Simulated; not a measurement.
## CrAgSe2 single point

input.yaml

```yaml
crystal:
  lattice:
    - [1.87202, 3.242432, 0.0]
    - [-1.87202, 3.242432, 0.0]
    - [-1.87202, 1.080807, 7.111016]
  atoms:
    - { symbol: Ag, position: [0.1518, 0.6964, 0.4554] }
    - { symbol: Cr, position: [0.0, 0.0, 0.0], spin: 3, spin_axis: [-0.96073, 0.06833, 0.26892] }
    - { symbol: Se, position: [0.2694, 0.4612, 0.8082] }
    - { symbol: Se, position: [0.7335, 0.533, 0.2005] }
kpoints:
  mp_grid: { grid: [6, 6, 6], shift: [0, 0, 0] }
  band_path:
    path:
      - [0.0, 0.0, 0.0]
      - [0.0, 0.0, 0.5]
      - [0.31793254, -0.31793254, 0.18206746]
      - [0.31793255, -0.36413511, -0.18206757]
      - [0.49999997, -1.4e-07, -3.6e-07]
      - [0.0, 0.0, 0.0]
      - [0.34103383, -0.34103383, -0.34103383]
      - [0.31793254, -0.34103383, -5.0e-08]
      - [1.4e-07, -0.49999997, 2.6e-07]
      - [0.0, 0.0, 0.0]
    npoints: 7
magnetization:
  noncollinear: true
  spin_orbit: true
scf:
  occupations: { method: methfessel_paxton, width: 0.0114 }
  lower_state_search: "off"
  max_iter: 200
hamiltonian:
  pseudopotentials: { kind: paw_fr }
  xc: pbe
basis:
  ecutwfc: 420
  fft_grid_basis: typed
output:
  forces: true
  stress: true
  eigenvalues: true
  bader: true
  populations: true
  elf: true
  write_potential: true
  volumetric_format: npy
  dos:
    e_range: [-12, 8]
    de: 0.05
    projected: { site_lists: { Ag: [Ag], Cr: [Cr], Se: [Se] } }
    method: { smearing: { sigma: 0.1, scheme: gaussian } }
checkpoint:
  read: saved_state
```

Launched with:

```sh
dft run input.yaml --threads 2 --pin off --max-ram 5120MiB --backend cpu --events-out ev --progress --plain --runs-dir out
```

The run starts from an earlier solution of this cell. Magnetic state (reached from a saved solution, and it need not be the lowest): Cr2 along (-0.96, 0.07, 0.27).

Output (shortened):

```
Warning: output.stress: scf.convergence.dr2_threshold = 1e-7 eV (the SCF's general default) is looser than the 4e-10 eV advised for a printed stress (1e-10 eV for each atom of the cell: 4).
Pseudopotentials: kind: paw_fr
Pseudopotential: Ag, paw_fr, valence charge 19, recommended cutoff 420 eV (normal), Ag.paw#standard-fr
Pseudopotential: Cr, paw_fr, valence charge 14, recommended cutoff 420 eV (normal), Cr.paw#standard-fr
Pseudopotential: Se, paw_fr, valence charge 16, recommended cutoff 420 eV (normal), Se.paw#standard-fr
Functional definition: PBE
  exchange = pbe_x(kappa = kappa, mu = beta*pi^2/3)
  correlation = pbe_c(beta = beta)
Crystal: 4 atoms, lattice volume = 86.326 Å³
Basis set: ecut = 420 eV, 1709 PW (Γ), exchange–correlation on 54×54×100 points (8 copies of the dense FFT grid, shifted against one another)
Bands: 78, of which v1, the nominal top of the filled ones, is band 65 counted from 1 (64 counted from 0)
Symmetry: 1 space group operations
Magnetic group: BNS 1.1 (UNI 1), of the structure as read, at distance tolerance 4.4e-5 Å
k-points: 216
Initial density: read from a saved state, or passed on in memory by an earlier SCF of this step, an earlier step, the calling program or the single point that the run made first
Starting moments: Σ|m| = 3 μB on 1 of 4 sites; this step starts from the density that it was given
Functional: x = pbe(κ = 0.804, μ = 0.2195), c = pbe(β = 0.0667)
SCF iter   1: F=—  Δρ=4.34e-3  dr2=2.47e-3  dr2_m=1.10e-3  |M|=3.00e0 ∫|m|=3.48e0 μB mc-row=0.0e0  defer=1
SCF iter   2: F=—  S|Δr|=    0.00e0  Δρ=3.05e-3  dr2=7.05e-4  dr2_m=2.92e-5  |M|=3.00e0 ∫|m|=3.48e0 μB mc-row=0.0e0
SCF iter   3: F=—  S|Δr|=    0.00e0  Δρ=1.90e-3  dr2=2.83e-4  dr2_m=7.91e-6  |M|=3.00e0 ∫|m|=3.48e0 μB mc-row=0.0e0  defer=4
SCF iter   4: F=—  S|Δr|=    0.00e0  Δρ=1.68e-4  dr2=1.62e-5  dr2_m=6.32e-7  |M|=3.00e0 ∫|m|=3.48e0 μB mc-row=0.0e0  defer=4
SCF iter   5: F=—  S|Δr|=    0.00e0  Δρ=1.00e-4  dr2=8.20e-6  dr2_m=1.20e-7  |M|=3.00e0 ∫|m|=3.48e0 μB mc-row=0.0e0  defer=4
SCF iter   6: F=—  S|Δr|=    0.00e0  Δρ=4.39e-5  dr2=1.50e-6  dr2_m=4.46e-8  |M|=3.00e0 ∫|m|=3.48e0 μB mc-row=0.0e0  defer=4
SCF iter   7: F=—  S|Δr|=    0.00e0  Δρ=2.83e-5  dr2=7.57e-7  dr2_m=1.20e-8  |M|=3.00e0 ∫|m|=3.48e0 μB mc-row=0.0e0  defer=4
SCF iter   8: F=—  S|Δr|=    0.00e0  Δρ=1.86e-5  dr2=3.75e-7  dr2_m=5.28e-9  |M|=3.00e0 ∫|m|=3.48e0 μB mc-row=0.0e0  defer=4
SCF iter   9: F=—  S|Δr|=    0.00e0  Δρ=9.01e-6  dr2=1.30e-7  dr2_m=3.53e-9  |M|=3.00e0 ∫|m|=3.48e0 μB mc-row=0.0e0  defer=4
SCF iter  10: F=-21910.6574 eV  S|Δr|=    0.00e0  Δρ=3.00e-6  dr2=7.44e-9  dr2_m=1.24e-9  |M|=3.00e0 ∫|m|=3.48e0 μB mc-row=0.0e0
Magnetization: |M| = 2.9999 μB,  M = (-2.8824, +0.2047, +0.8058) μB
Absolute magnetization: 3.4702 μB (∫|m|, with the PAW one-centre terms)
  site 0: m = (+0.0050, -0.0004, -0.0014) μB, |m| = 0.0052 μB  (R = 1.03 Å)
  site 1: m = (-2.7507, +0.1953, +0.7691) μB, |m| = 2.8628 μB  (R = 1.05 Å)
  site 2: m = (+0.0920, -0.0065, -0.0257) μB, |m| = 0.0957 μB  (R = 1.03 Å)
  site 3: m = (+0.0566, -0.0040, -0.0159) μB, |m| = 0.0589 μB  (R = 1.07 Å)
Free energy (F): -21910.6574 eV
Harris-Foulkes:  -21910.6574 eV  (|F-HF|=1.71e-8)
Internal energy: -21910.6574 eV  (E = F + TS)
E sigma→0 (E₀):  -21910.6574 eV
Fermi energy:    10.5496 eV
--- Forces (eV/Å), atoms counted from 1 ---
  atom   1  Ag     0.0000     0.0000    -0.2662
  atom   2  Cr     0.0000     0.0000    -0.1849
  atom   3  Se     0.0000     0.0000     0.5699
  atom   4  Se     0.0000     0.0001    -0.1188
--- Stress (GPa, compression-positive) ---
       -0.7416      -0.0004       0.0000
       -0.0004      -0.7410       0.0004
        0.0000       0.0004      -1.0266
  P = ⅓ Tr σ = -0.8364 GPa (-8.364 kbar)
--- Bader charges: 4 sites ---
  site symbol  charge [e]  shift [e]  m_x [muB]  m_y [muB]  m_z [muB]
     0     Ag      0.3014     0.0013    -0.0063     0.0004     0.0017
     1     Cr      1.1388     0.0010    -2.9389     0.2087     0.8217
     2     Se     -0.6862     0.0019     0.0576    -0.0041    -0.0161
     3     Se     -0.7540     0.0004     0.0050    -0.0004    -0.0014
```

Origin: a database entry at a rescaled volume. Caveats: the SCF threshold is loose for a stress.

The run behind this (4 atoms in its input) took 2.9 min (wall time) on 2 threads (processor not recorded). The program was a development build.
